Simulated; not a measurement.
# What moves the field gradients of Mg₂SnO₄?

Cell of run 1: a computed structure from the Materials Project (it need not be an observed phase), atoms as given.

Space group Fd-3m:1 (No. 227); a = 8.6799 Å.

| site | Wyckoff | site symmetry | x | y | z |
| --- | --- | --- | --- | --- | --- |
| Mg | 16d | .-3m | 0.3750 | 0.3750 | 0.6250 |
| Sn | 8a | -43m | 0.7500 | 0.7500 | 0.2500 |
| O | 32e | .3m | 0.6173 | 0.8827 | 0.1173 |

One atom of each set is listed; the run and its k-mesh use a cell of 14 atoms with edges of 6.14, 6.14, 6.14 Å.

All runs are DFT with the program (plane waves and PAW, scalar-relativistic unless spin–orbit coupling is named, Γ-centred meshes, Fermi–Dirac smearing where given) in this cell.

Run 1: PBE, atoms as given; 420 eV, 5×5×5 k-points, smearing 0.02 eV.
Run 2: r2SCAN, atoms as given; 500 eV, 5×5×5 k-points, smearing 0.02 eV.
Run 3: PBE with spin–orbit coupling, atoms as given; 420 eV, 5×5×5 k-points, smearing 0.02 eV.

**Question.** What does each run give, and what moves the gradients most?

**Answer.** 

```csv
run,Mg V_zz (η),O V_zz (η)
1,0.13 (0.00),10.10 (0.00)
2,0.11 (0.00),10.04 (0.00)
3,0.13 (0.00),10.12 (0.00)
```

V_zz in 10²¹ V/m²; 2 of the 3 sets of like atoms are followed. Against run 1, the gradient tensors on these sites move by at most 0.06 in run 2 (O), 0.02 in run 3 (O). Taken one at a time, the functional (r2SCAN with its higher cutoff) moves the tensors on these sites by up to 0.06 (largest principal value of the change, on O), spin–orbit coupling by 0.02 (O).

In run 2 the atoms aren't at the calculated equilibrium (largest force 0.28 eV/Å). The cell isn't the equilibrium one in run 2 (calculated pressure -6 GPa), and the entry's cell may itself be off.

Timing: 3 timed runs behind this (inputs of 14 atoms) took 5.9 to 48 s of wall time each, on one thread of Intel Xeon 6975P-C (Granite Rapids). Launch command: `dft run input.yaml --threads 1 --pin off --max-ram 2560MiB --backend cpu --events-out ev --progress --plain --runs-dir out`. The hosts were shared, so the times are rough. The program was a development build.
